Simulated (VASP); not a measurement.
Runs of VASP 6.6.1 on ScSi2. Symmetry: P6/mmm, No. 191, hexagonal system. The conventional cell has a = 3.660 Å, b = 3.660 Å, c = 3.870 Å, α = 90.00°, β = 90.00°, γ = 120.00°. Around Sc (site symmetry 6/mmm) lie 12 Si at 2.87 Å. Si (site symmetry -6m2) is surrounded by 3 Si at 2.11 Å. 

```csv
task,level,potentials or basis,cell,k mesh,cutoff (eV),smearing,other keys,gap on the mesh (eV),pressure (GPa)
single point,PBEsol,"VASP PAW PBE potentials, release 64 (Sc_sv, Si)",as given,8 × 8 × 7,520,gaussian 0.02 eV,-,none,22.0
optical spectrum,PBEsol+D3,"VASP PAW PBE potentials, release 64 (Sc_sv, Si)",as given,8 × 8 × 7,520,gaussian 0.01 eV,-,none,19.6
relaxation of the atoms,LDA,"VASP PAW LDA potentials, release 54 (Sc_sv, Si)",atoms relaxed from: cell strained at random at fixed volume,8 × 8 × 7,520,gaussian 0.1 eV,EDIFFG = -0.001,none,15.1
density of states,r2SCAN+D3(BJ),"VASP PAW PBE potentials, release 64 (Sc_sv, Si)",as given,10 × 10 × 9,450,tetrahedron,k = 10 × 10 × 9; ENCUT = 450,none,22.2
core levels,PBEsol+D3(BJ),"VASP PAW PBE potentials, release 54 (Sc_sv, Si)",volume scaled by 1.04,8 × 8 × 7,520,fermi-dirac 0.05 eV,-,none,(a)
```

Alike in all rows: no spin polarisation.

Q: Fill in the values left out.

A: (a) 10.3.

Caveats: so large a pressure means that the cell lies far from this level's equilibrium, or that cutoff or potentials fall short (some runs); the potentials were made for another functional, which shifts forces and pressure (some runs); pairwise dispersion overbinds metals, which lowers pressure and volume (some runs); spectra need much finer meshes, so this one isn't converged (some runs); independent-particle spectra lack excitons (some runs); the intraband (Drude) part of a metal's response may be missing (some runs); tetrahedron occupations give inexact forces and stress in metals (some runs).

A gap of «none» marks a metal or a gap under the smearing width.

Runs at the PBE level aren't shown here.

Timing: 5 timed runs behind this (inputs of 3 atoms) needed 16 s to 9.3 min of wall time each (median 61 s), on one MPI rank of Intel Xeon Platinum 8559C (Emerald Rapids). Among them: PBEsol single point, 20 s; LDA relaxation, 9.3 min. Launch command of the longest: `mpirun -np 1 vasp_std > vasp.out`. The times give a sense of scale, and aren't a controlled comparison. The hosts were shared, so the times are rough.
